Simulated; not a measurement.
**Stress against strain in CsCl**

```xyz
2
Lattice="0.0000 3.5100 3.5100 3.5100 0.0000 3.5100 3.5100 3.5100 0.0000" Properties=species:S:1:pos:R:3 pbc="T T T"
Cs    0.0000    0.0000    0.0000
Cl    3.5100    3.5100    3.5100
```

Atoms are numbered in the order listed.

The cell is COD entry 9008620, as deposited and not checked against the literature; nothing was relaxed.

No spin–orbit coupling, which matters for the heavy atoms here.

Method: DFT, LDA, all-electron LAPW, scalar-relativistic.

Numerical set-up: a Γ-centred 6×6×6 k mesh, Fermi–Dirac smearing of 0.02 eV, basis error target 0.5 meV/atom, no spin polarisation.

The strain is applied along the Cartesian axes of the cell as listed (γ is the engineering shear, twice εxy = εyz = εzx). Fractional coordinates are held (clamped ions).

σ is the change of stress from the unstrained cell, whose pressure is -1.73 GPa (positive in compression); in σ tension is positive, so slopes are stress–strain coefficients at that pressure.

Only quantities that a quadratic follows smoothly over the whole series are listed; rougher ones are left out.

```tsv
γ	σxy (GPa)
-0.0200	-0.09
-0.0100	-0.05
0.0000	0.00
0.0200	0.10
```

(1) Fit the series and read off the stiffness at zero strain.

(2) One run, at γ = 0.0100, is withheld. Predict its row.

## Answers

(1) Least-squares fits y = p0 + p1 x + p2 x² to the rows give σxy (GPa): p1 = 4.78, p2 = 16. So C44 (clamped ions) = 5 GPa.

(2) The fits give 0.05; the run gave 0.05.

Time and hardware: 5 timed runs behind this (inputs of 2 atoms) took 8.3 to 11 s of wall time each (median 8.9 s), on one thread of Arm Neoverse V1 or Arm Neoverse V2. Launch command: `dft run input.yaml --threads 1 --pin off --max-ram 3072MiB --backend cpu --events-out ev --progress --plain --runs-dir out`. The hosts were shared, and the program was a development build.
